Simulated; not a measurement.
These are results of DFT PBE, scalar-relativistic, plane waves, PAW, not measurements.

Settings: cutoff 420 eV, Γ-centred mesh 6×8×6 on the computed 8-atom cell, Gaussian smearing of 0.02 eV; no spin polarisation.

Structure with the computed forces (eV/Å) in the last three columns:

```xyz
8
Lattice="4.4928 0.0000 -0.0639 0.0000 2.7056 0.0000 -0.3607 0.0000 4.5412" Properties=species:S:1:pos:R:3:forces:R:3 pbc="T T T" pressure_GPa=22.57
Mg    2.1299    1.3528    2.1768   -0.3490    0.0000   -0.3090
Si   -0.0588    0.0000    0.0744    3.6230    0.0000   -0.5440
H     4.1777    0.0000    2.3353    3.4250    0.0000   -2.2260
H     1.7271    1.3528    4.2659   -1.5260    0.0000    0.5160
O     0.9439    0.0000    1.4998   -1.2840    0.0000   -1.6240
O     0.7406    1.3528    3.8838    1.1450    0.0000    0.5150
O     3.4548    0.0000    2.9172   -4.4710    0.0000    1.1800
O     3.4113    1.3528    0.3017   -0.5630    0.0000    2.4910
```

Stress tensor (GPa, compression positive):

```
 7.39  0.00 -9.30
 0.00 31.11  0.00
-9.30  0.00 29.20
```

Cost: the PBE single point behind this (8 atoms in its input) took 23 s on one thread (processor not recorded). Launch command: `dft run input.yaml --threads 1 --pin off --max-ram 2560MiB --backend cpu --events-out ev --progress --plain --runs-dir out`. The program was a development build.
